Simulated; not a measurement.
AlMo$_{4}$S$_{8}$: the relaxed cell by functional

The starting cell is an entry of the Crystallography Open Database (1992):

```
Al Mo S
1.0
     0.00000    4.85925    4.85925
     4.85925    0.00000    4.85925
     4.85925    4.85925    0.00000
Al Mo S
1 4 8
Direct
  0.00000 0.00000 0.00000
  0.39720 0.39720 0.39720
  0.80840 0.39720 0.39720
  0.39720 0.39720 0.80840
  0.39720 0.80840 0.39720
  0.63450 0.63450 0.63450
  0.09650 0.63450 0.63450
  0.63450 0.63450 0.09650
  0.63450 0.09650 0.63450
  0.13370 0.13370 0.13370
  0.59890 0.13370 0.13370
  0.13370 0.13370 0.59890
  0.13370 0.59890 0.13370
```

Atoms and cell were relaxed at zero pressure with plane-wave PAW DFT (one set of PAW datasets, made under PBE, for all functionals; 420 eV; 6×6×6 Γ-centred mesh, fermi-dirac occupations of width 0.100 eV; no spin polarisation, no spin-orbit coupling, no dispersion correction), keeping the symmetry (F-43m, No. 216).

Task: What cells and energies do LDA, PBEsol, PBE give?

Result: The relaxed conventional cells:

```json
{"functional": "LDA", "a (Å)": "9.595", "volume (Å³/atom)": "16.99", "formation energy (eV/atom)": "-0.979"}
{"functional": "PBEsol", "a (Å)": "9.664", "volume (Å³/atom)": "17.36", "formation energy (eV/atom)": "-0.927"}
{"functional": "PBE", "a (Å)": "9.803", "volume (Å³/atom)": "18.12", "formation energy (eV/atom)": "-0.856"}
{"functional": "the entry", "a (Å)": "9.719", "volume (Å³/atom)": "17.65", "formation energy (eV/atom)": "–"}
```

LDA gives the smallest volume and PBE the largest, 6.7 % more, the usual order, since LDA overbinds and PBE's gradient terms loosen the lattice. Against the entry's volume: LDA -3.8 %, PBEsol -1.7 %, PBE +2.6 %; PBEsol comes nearest. The formation energies span 0.12 eV an atom, lowest under LDA.

Caveats: each relaxation keeps the start's symmetry, so a distorted cell may lie lower; computed cells are at 0 K with fixed nuclei, while the entry holds thermal expansion, often some tenths of a per cent in volume and more in soft crystals; formation energies are at zero smearing against the elements' usual phases under the same functional, gases as free molecules, uncorrected.

Run times: 4 timed runs behind this (inputs of 13 atoms) took 42 to 55 s of wall time each, on 4 threads of Arm Neoverse V1. Launch command: `dft run input.yaml --threads 4 --pin off --max-ram 10240MiB --backend cpu --events-out ev --progress --plain --runs-dir out`. The hosts were shared, so the times are rough. The program was a development build.
